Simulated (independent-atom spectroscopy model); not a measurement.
# BiIO: photoelectron survey

Material: BiIO, density 8.062 g/cm³ (from a cell in the Crystallography Open Database). Simulated survey. Each area is atoms × Dirac-Hartree-Slater cross section × dipole angular factor (unpolarised light) × TPP-2M mean free path, with flat transmission and tabulated elemental binding energies, so there are no chemical shifts. The TPP-2M gap parameter is set to 0, which shortens the paths if the solid is an insulator. At this photon energy non-dipole terms are ignored and TPP-2M is extrapolated. Listed are full shells bound by more than 14 eV, with kinetic energy above 150 eV and area above 1 % of the strongest (a doublet is listed only if both partners pass the cuts on binding and kinetic energy, and then whole if its stronger partner passes 1 %); Auger lines and the 2s levels of N, O and F are left out, and shallow levels are bands in real solids.

Input settings:

```yaml
task: "xps"
elements: ["Bi", "I", "O"]
counts: [1, 1, 1]
density: 8.062   # g/cm^3
photon_energy: 2984.3   # eV
source_analyser_angle: 45   # deg
valence_electrons: 18
tpp_gap_parameter: 0.0   # eV
```

Conditions: photon energy 2984.3 eV, 45° between source and analyser.

| binding energy (eV) | assignment | relative intensity |
| --- | --- | --- |
| 23.8 | Bi 5d5/2 | 7.7 |
| 26.9 | Bi 5d3/2 | 5.6 |
| 48.9 | I 4d5/2 | 6.4 |
| 50.6 | I 4d3/2 | 4.5 |
| 92.6 | Bi 5p3/2 | 7.3 |
| 119.0 | Bi 5p1/2 | 3.4 |
| 123.0 | I 4p | 14.1 |
| 157.0 | Bi 4f7/2 | 26.3 |
| 159.3 | Bi 5s | 3.0 |
| 162.3 | Bi 4f5/2 | 20.9 |
| 186.0 | I 4s | 4.3 |
| 440.1 | Bi 4d5/2 | 54.3 |
| 464.0 | Bi 4d3/2 | 38.7 |
| 532.0 | O 1s | 5.7 |
| 619.3 | I 3d5/2 | 37.7 |
| 630.8 | I 3d3/2 | 26.3 |
| 678.8 | Bi 4p3/2 | 31.3 |
| 805.2 | Bi 4p1/2 | 12.9 |
| 875.0 | I 3p3/2 | 37.9 |
| 931.0 | I 3p1/2 | 19.5 |
| 939.0 | Bi 4s | 9.5 |
| 1072.0 | I 3s | 13.8 |
| 2580.0 | Bi 3d5/2 | 100.0 |
| 2688.0 | Bi 3d3/2 | 60.0 |
